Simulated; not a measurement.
Computed with an electronic-structure code, DFT PBE, scalar-relativistic, plane waves, PAW. All cells share a 420 eV cutoff and Γ-centred k meshes spaced at most about 0.3 Å⁻¹ (about 0.25 or finer for metals, 2π included). No spin polarisation in the final relaxations.

These are static total energies at zero pressure.

Two forms of InGaAs2 were relaxed alike.

A.

```
In Ga As
1.0
     4.71479    0.00000    0.00000
    -2.35739    4.08312    0.00000
     0.00000    0.00000    5.79379
In Ga As
1 1 2
Direct
  0.00000 0.00000 0.58556
  0.00000 0.00000 0.07336
  0.33333 0.66667 0.28679
  0.66667 0.33333 0.28679
```

B.

```
In Ga As
1.0
     3.76934    0.00000    0.00000
    -1.88467    3.26435    0.00000
     0.00000    0.00000    8.66807
In Ga As
1 1 2
Direct
  0.00000 0.00000 0.14486
  0.66667 0.33333 0.89367
  0.00000 0.00000 0.75807
  0.00000 0.00000 0.48103
```

Task: Which would you expect to be lower, and how large is the difference?

Result: B is lower, by 26 meV/atom. A has space group P6mm (No. 183), 27.9 Å³/atom and no gap on its mesh; B has space group P3m1 (No. 156), 26.7 Å³/atom and no gap. Counting As atoms around Ga and In (those within 1.25 times the shortest such distance or 1.15 times the sum of covalent radii, 1.27 where that leaves under three; a plus sign parts nearer from farther groups; the shortest distance is added where it exceeds 1.18 times the sum of covalent radii), A has In 6 from 3.2 Å, Ga 6 from 3.0 Å and B has In 1+1, Ga 3. B holds As–As pairs (shortest 2.40 Å); in A the shortest As–As distance is 2.72 Å, near bonding range too. The denser one is the lower, and pressure would at first widen the difference. Even the lower one lies +0.26 eV/atom against the reference forms of the elements (uncorrected), so neither is stable at this level. In A, around In lie 2 Ga at 2.83–2.97 Å and 6 As at 3.23 Å; around Ga lie 2 In at 2.83–2.97 Å and 6 As at 2.99 Å; around As lie 3 As at 2.72 Å, 3 Ga at 2.99 Å and 3 In at 3.23 Å. In B, In has 1 As at 2.91 Å, 3 Ga at 3.08 Å, 1 As at 3.35 Å and 6 In at 3.77 Å; Ga has 3 As at 2.47 Å and 3 In at 3.08 Å; As on its first site is surrounded by 1 As at 2.40 Å, 3 Ga at 2.47 Å and 1 In at 3.35 Å; 1 more site not described. Both come from invented guesses. A third cell relaxed alike, in P-4m2 (a Materials Project cell), lies 0.53 eV/atom below the lower of the two.

Cells relaxed within their symmetry can be saddle points.

Run times: 3 of the runs behind this (PBE cell relaxation; inputs of 4 atoms) needed 4.5 to 5 min of wall time each, on one thread of Intel Xeon Platinum 8259CL (Skylake/Cascade Lake). Launch command: `dft run input.yaml --threads 1 --pin off --max-ram 2560MiB --backend cpu --events-out ev --progress --plain --runs-dir out`. The hosts were shared, so the times are rough. The program was a development build.
